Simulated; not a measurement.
TiPd3:

```
Pd Ti
1.0
     3.82000    0.00000    0.00000
     0.00000    3.82000    0.00000
     0.00000    0.00000    3.82000
Pd Ti
3 1
Direct
  0.50000 0.50000 0.00000
  0.50000 0.00000 0.50000
  0.00000 0.50000 0.50000
  0.00000 0.00000 0.00000
```

Base run:

- Program: an electronic-structure code
- Functional: PBEsol
- Potentials or basis: all-electron LAPW, scalar-relativistic
- Cutoff: 258 eV (chosen from the basis error)
- Basis error allowed: 0.002 eV/atom
- k mesh: 7 × 7 × 7
- Occupations: fermi-dirac, width 0.05 eV
- Spin: no spin polarisation

Its results: pressure 8.4 GPa.

The run is repeated on the same cell with these changes: functional from PBEsol to r2SCAN. What comes out?

Pressure 13.0 GPa.

Time and hardware: of two timed runs behind this, the shorter needed 12 s of wall time and the longer 15 s, on 2 threads of Intel Xeon 6975P-C (Granite Rapids). Shared hosts; development build.
